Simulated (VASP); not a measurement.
# Al2O3 (R-3) in VASP: notebook, part 2 of 2

VASP 6.6.1. Earlier steps stand in the parts before.

### 3 Optical spectrum, PBE

The input, INCAR:

```
SYSTEM = Al2O3
  PREC = Accurate
  ENCUT = 520
  EDIFF = 1E-7
  ISMEAR = 0
  SIGMA = 0.02
  LREAL = .FALSE.
  LASPH = .TRUE.
  NELM = 60
  ALGO = Fast
  ISIF = 2
  LWAVE = .FALSE.
  LCHARG = .FALSE.
  GGA = PE
  LOPTICS = .TRUE.
  NBANDS = 56
  NEDOS = 2000
  CSHIFT = 0.1
```

The input, KPOINTS:

```
Automatic mesh
0
G
  5 5 5
  0 0 0
```

The input, POSCAR:

```
Al2O3
1.0
    2.3988000139      1.3849478338      4.4627087000
   -2.3988000139      1.3849478338      4.4627087000
    0.0000000000     -2.7698956675      4.4627087000
Al O
4 6
Direct
    0.6931981500      0.6931981500      0.6931981500
    0.3068018500      0.3068018500      0.3068018500
    0.5000000000      0.5000000000      0.5000000000
    0.0000000000      0.0000000000      0.0000000000
    0.1079725200      0.3960377100      0.7203614700
    0.2796385300      0.8920274800      0.6039622900
    0.6039622900      0.2796385300      0.8920274800
    0.3960377100      0.7203614700      0.1079725200
    0.7203614700      0.1079725200      0.3960377100
    0.8920274800      0.6039622900      0.2796385300
```

Potentials or basis: VASP PAW PBE potentials, release 64 (Al, O).

Launch:

```bash
cat potpaw_PBE.64/Al/POTCAR potpaw_PBE.64/O/POTCAR > POTCAR
mpirun -np 1 vasp_std > vasp.out
```

OUTCAR:

```text
SYSTEM = Al2O3
   PREC = Accurate
   ENCUT = 520
   EDIFF = 1E-7
   ISMEAR = 0
   LREAL = .FALSE.
   LASPH = .TRUE.
   NELM = 60
   ISIF = 2
   GGA = PE

 ion  position               nearest neighbor table
   1  0.693  0.693  0.693-   5 1.83   8 1.83   9 1.83  10 2.00   6 2.00   7 2.00   3 2.59   4 2.79
                             4 2.79   4 2.79   2 2.86   2 2.86   2 2.86   3 3.35   3 3.35   3 3.35
   2  0.307  0.307  0.307-  10 1.83   7 1.83   6 1.83   5 2.00   9 2.00   8 2.00   3 2.59   4 2.79
                             4 2.79   4 2.79   1 2.86   1 2.86   1 2.86   3 3.35   3 3.35   3 3.35
[... 1367 lines left out ...]
    53.36623     0.83305     0.83305     0.83524     0.00000    -0.00000     0.00000
    53.91078     0.83682     0.83682     0.83898     0.00000    -0.00000     0.00000

  frequency dependent IMAGINARY DIELECTRIC FUNCTION (independent particle, no local field effects) current-current
     E(ev)      X         Y         Z        XY        YZ        ZX
  --------------------------------------------------------------------------------------------------------------
     0.00000    15.58390    15.58390    14.95400    -0.00012     0.00000    -0.00000
     0.54455     0.78240     0.78240     0.75072    -0.00001     0.00000    -0.00000
     1.08911     0.39610     0.39610     0.37998    -0.00000     0.00000    -0.00000
     1.63366     0.26971     0.26971     0.25864    -0.00000     0.00000    -0.00000
     2.17821     0.20853     0.20853     0.19987    -0.00000     0.00000    -0.00000
     2.72277     0.17377     0.17377     0.16645     0.00000     0.00000    -0.00000
[... 92 lines left out ...]
    53.36623     0.00008     0.00008     0.00008     0.00001     0.00000     0.00000
    53.91078     0.00008     0.00008     0.00008     0.00001     0.00000     0.00000

  frequency dependent      REAL DIELECTRIC FUNCTION (independent particle, no local field effects) current-current
     E(ev)        X           Y           Z          XY          YZ          ZX
  --------------------------------------------------------------------------------------------------------------
     0.00000     3.12097     3.12097     3.03525    -0.00000     0.00000    -0.00000
     0.54455     3.12532     3.12532     3.03935    -0.00000     0.00000    -0.00000
     1.08911     3.13856     3.13856     3.05182    -0.00000     0.00000    -0.00000
     1.63366     3.16114     3.16114     3.07310    -0.00000     0.00000    -0.00000
     2.17821     3.19390     3.19390     3.10399    -0.00000     0.00000    -0.00000
     2.72277     3.23819     3.23819     3.14576    -0.00000     0.00000    -0.00000
[... 92 lines left out ...]
    53.36623     0.83305     0.83305     0.83524     0.00000    -0.00000     0.00000
    53.91078     0.83683     0.83683     0.83898     0.00000    -0.00000     0.00000
```

stdout:

```text
POSCAR found type information on POSCAR AlO
 POSCAR found :  2 types and      10 ions
 scaLAPACK will be used
 LDA part: xc-table for (Slater+PW92), standard interpolation
 POSCAR, INCAR and KPOINTS ok, starting setup
 FFT: planning ... GRIDC
 FFT: planning ... GRID_SOFT
 FFT: planning ... GRID
 WAVECAR not read
 entering main loop
 optical routines
 imaginary and real dielectric function
 recalculating local potential from charge density
 direction            1
 direction            2
 direction            3
```

Hardware: 1 thread of Intel Xeon Platinum 8259CL at 2.50GHz (Skylake/Cascade Lake), shared host.

What came out:

- Free energy: -74.0769 eV
- Pressure: 8.0 GPa
- Largest force: 0.246 eV/Å
- Band gap on the k mesh: 6.07 eV, indirect (least direct gap 6.09 eV)

Forces in eV/Å, atoms in the order of the input:
```
Al   0.000  0.000  0.067
Al   0.000  0.000 -0.067
Al   0.000  0.000  0.000
Al   0.000  0.000  0.000
O    0.026 -0.086  0.229
O   -0.062 -0.066 -0.229
O    0.088 -0.021 -0.229
O   -0.088  0.021  0.229
O    0.062  0.066  0.229
O   -0.026  0.086 -0.229
```

Stress tensor (GPa, compression positive):
```
8.08 0.00 0.00
0.00 8.08 0.00
0.00 0.00 7.73
```

Levels at points of the mesh, in eV from the valence-band top:
```tsv
k point	band 20	band 21	band 22	band 23	band 24	band 25	band 26	band 27	band 28	band 29
(0.00, 0.00, 0.00)	-0.77	-0.77	-0.04	-0.02	-0.02	6.07	9.02	10.90	11.72	11.72
```

Dielectric function (mean over the directions given):
| energy (eV) | real part | imaginary part |
| --- | --- | --- |
| 0.33 | 3.09 | 0.00 |
| 0.98 | 3.11 | 0.00 |
| 1.63 | 3.13 | 0.01 |
| 2.29 | 3.17 | 0.01 |
| 3.02 | 3.24 | 0.01 |
| 3.68 | 3.32 | 0.01 |
| 4.33 | 3.43 | 0.02 |
| 4.98 | 3.58 | 0.03 |
| 5.72 | 3.88 | 0.07 |
| 6.37 | 4.10 | 0.15 |
| 7.02 | 4.15 | 1.02 |
| 7.76 | 4.76 | 0.83 |
| 8.41 | 4.84 | 1.38 |
| 9.07 | 5.13 | 1.11 |
| 9.72 | 5.38 | 2.66 |
| 10.46 | 4.73 | 3.76 |
| 11.11 | 3.78 | 4.17 |
| 11.76 | 3.17 | 4.29 |
| 12.42 | 2.75 | 4.58 |
| 13.15 | 1.47 | 4.06 |
| 13.80 | 1.13 | 3.80 |
| 14.46 | 1.04 | 3.78 |
| 15.19 | 1.27 | 4.01 |
| 15.85 | -0.01 | 4.14 |
| 16.50 | -0.36 | 3.71 |
| 17.15 | -0.80 | 3.30 |
| 17.89 | -0.98 | 2.95 |
| 18.54 | -1.31 | 2.44 |
| 19.20 | -1.41 | 1.73 |
| 19.93 | -1.20 | 1.23 |

Caveat: spectra need much finer meshes, so this one isn't converged; independent-particle spectra lack excitons; an odd mesh through Γ misses points on the zone boundary, where band edges often lie.

### 4 Density of states, PBE

POSCAR is that of step 3.

The input, INCAR.step1:

```
SYSTEM = Al2O3
  PREC = Accurate
  ENCUT = 520
  EDIFF = 1E-7
  ISMEAR = 0
  SIGMA = 0.02
  LREAL = .FALSE.
  LASPH = .TRUE.
  NELM = 60
  ALGO = Fast
  ISIF = 2
  LWAVE = .FALSE.
  LCHARG = .TRUE.
  GGA = PE
  NBANDS = 35
```

The input, KPOINTS.step1:

```
regular mesh
0
G
  5 5 5
  0 0 0
```

The input, INCAR.step2:

```
SYSTEM = Al2O3
  PREC = Accurate
  ENCUT = 520
  EDIFF = 1E-7
  ISMEAR = -5
  SIGMA = 0.02
  LREAL = .FALSE.
  LASPH = .TRUE.
  NELM = 60
  ALGO = Fast
  ISIF = 2
  LWAVE = .FALSE.
  LCHARG = .FALSE.
  GGA = PE
  LORBIT = 10
  NBANDS = 35
  NEDOS = 2001
  ICHARG = 11
```

The input, KPOINTS.step2:

```
regular mesh
0
G
  8 8 8
  0 0 0
```

Launch:

```bash
cat potpaw_PBE.64/Al/POTCAR potpaw_PBE.64/O/POTCAR > POTCAR
cp INCAR.step1 INCAR
cp KPOINTS.step1 KPOINTS
mpirun -np 1 vasp_std > vasp.out
cp INCAR.step2 INCAR
cp KPOINTS.step2 KPOINTS
mpirun -np 1 vasp_std > vasp.out
```

The run converged. Its results:

```yaml
Valence_electrons_inside_the_program's_atomic_spheres: Al 0.75, 0.68, 0.71; O 5.19
```

Levels at points of the mesh, in eV from the valence-band top:
```tsv
k point	band 21	band 22	band 23	band 24	band 25	band 26	band 27	band 28
(0.00, 0.00, 0.00)	-0.77	-0.05	-0.02	-0.02	6.07	9.02	10.90	11.71
(0.50, 0.00, 0.00)	-0.99	-0.88	-0.23	-0.22	9.16	9.29	9.49	9.72
(0.50, 0.50, 0.00)	-0.88	-0.76	-0.44	-0.39	9.36	9.39	9.98	10.38
(0.50, 0.50, 0.50)	-0.81	-0.81	-0.07	-0.07	8.28	8.39	10.56	11.59
```

States per cell in windows of 0.5 eV (zero at the valence-band top; states under -8 eV left out):
| from (eV) | total | O5_p | O6_p | O7_p | O8_p | O9_p | O10_p |
| --- | --- | --- | --- | --- | --- | --- | --- |
| -8.0 | 0.00 | 0.00 | 0.00 | 0.00 | 0.00 | 0.00 | 0.00 |
| -7.5 | 0.00 | 0.00 | 0.00 | 0.00 | 0.00 | 0.00 | 0.00 |
| -7.0 | 0.08 | 0.01 | 0.01 | 0.01 | 0.01 | 0.01 | 0.01 |
| -6.5 | 1.74 | 0.13 | 0.13 | 0.13 | 0.13 | 0.13 | 0.13 |
| -6.0 | 1.68 | 0.13 | 0.13 | 0.13 | 0.13 | 0.13 | 0.13 |
| -5.5 | 2.22 | 0.18 | 0.18 | 0.18 | 0.18 | 0.18 | 0.18 |
| -5.0 | 3.12 | 0.25 | 0.25 | 0.25 | 0.25 | 0.25 | 0.25 |
| -4.5 | 1.75 | 0.15 | 0.15 | 0.15 | 0.15 | 0.15 | 0.15 |
| -4.0 | 1.81 | 0.16 | 0.16 | 0.16 | 0.16 | 0.16 | 0.16 |
| -3.5 | 1.60 | 0.15 | 0.15 | 0.15 | 0.15 | 0.15 | 0.15 |
| -3.0 | 2.52 | 0.25 | 0.25 | 0.25 | 0.25 | 0.25 | 0.25 |
| -2.5 | 3.43 | 0.36 | 0.36 | 0.36 | 0.36 | 0.36 | 0.36 |
| -2.0 | 3.66 | 0.40 | 0.40 | 0.40 | 0.40 | 0.40 | 0.40 |
| -1.5 | 4.22 | 0.49 | 0.49 | 0.49 | 0.49 | 0.49 | 0.49 |
| -1.0 | 4.30 | 0.51 | 0.51 | 0.51 | 0.51 | 0.51 | 0.51 |
| -0.5 | 3.81 | 0.47 | 0.47 | 0.47 | 0.47 | 0.47 | 0.47 |
| 0.0 | 0.00 | 0.00 | 0.00 | 0.00 | 0.00 | 0.00 | 0.00 |
| 0.5 | 0.00 | 0.00 | 0.00 | 0.00 | 0.00 | 0.00 | 0.00 |
| 1.0 | 0.00 | 0.00 | 0.00 | 0.00 | 0.00 | 0.00 | 0.00 |
| 1.5 | 0.00 | 0.00 | 0.00 | 0.00 | 0.00 | 0.00 | 0.00 |
| 2.0 | 0.00 | 0.00 | 0.00 | 0.00 | 0.00 | 0.00 | 0.00 |
| 2.5 | 0.00 | 0.00 | 0.00 | 0.00 | 0.00 | 0.00 | 0.00 |
| 3.0 | 0.00 | 0.00 | 0.00 | 0.00 | 0.00 | 0.00 | 0.00 |
| 3.5 | 0.00 | 0.00 | 0.00 | 0.00 | 0.00 | 0.00 | 0.00 |
| 4.0 | 0.00 | 0.00 | 0.00 | 0.00 | 0.00 | 0.00 | 0.00 |
| 4.5 | 0.00 | 0.00 | 0.00 | 0.00 | 0.00 | 0.00 | 0.00 |
| 5.0 | 0.00 | 0.00 | 0.00 | 0.00 | 0.00 | 0.00 | 0.00 |
| 5.5 | 0.00 | 0.00 | 0.00 | 0.00 | 0.00 | 0.00 | 0.00 |
| 6.0 | 0.02 | 0.00 | 0.00 | 0.00 | 0.00 | 0.00 | 0.00 |
| 6.5 | 0.09 | 0.00 | 0.00 | 0.00 | 0.00 | 0.00 | 0.00 |
| 7.0 | 0.15 | 0.00 | 0.00 | 0.00 | 0.00 | 0.00 | 0.00 |
| 7.5 | 0.23 | 0.01 | 0.01 | 0.01 | 0.01 | 0.01 | 0.01 |

### 5 Overview

| task | further INCAR settings | k mesh for the DOS | occupations for the DOS | gap on the mesh (eV) |
| --- | --- | --- | --- | --- |
| dielectric tensor | ALGO = Normal; EDIFF = 1e-08 | - | - | 6.07 |
| optical spectrum | ALGO = Fast; EDIFF = 1e-07; NBANDS = 56 | - | - | 6.07 |
| density of states | ALGO = Fast; EDIFF = 1e-07; NBANDS = 35 | 8 × 8 × 8 | tetrahedron | - |

Alike in all rows: level PBE; potentials or basis VASP PAW PBE potentials, release 64 (Al, O); no spin polarisation; cell as given; k mesh 5 × 5 × 5; cutoff (eV) 520; smearing gaussian 0.02 eV.

Caveats: an odd mesh through Γ misses points on the zone boundary, where band edges often lie (some runs); spectra need much finer meshes, so this one isn't converged (some runs); independent-particle spectra lack excitons (some runs).

Total energies depend on the potentials used, so only differences within one code and one set of settings carry meaning.
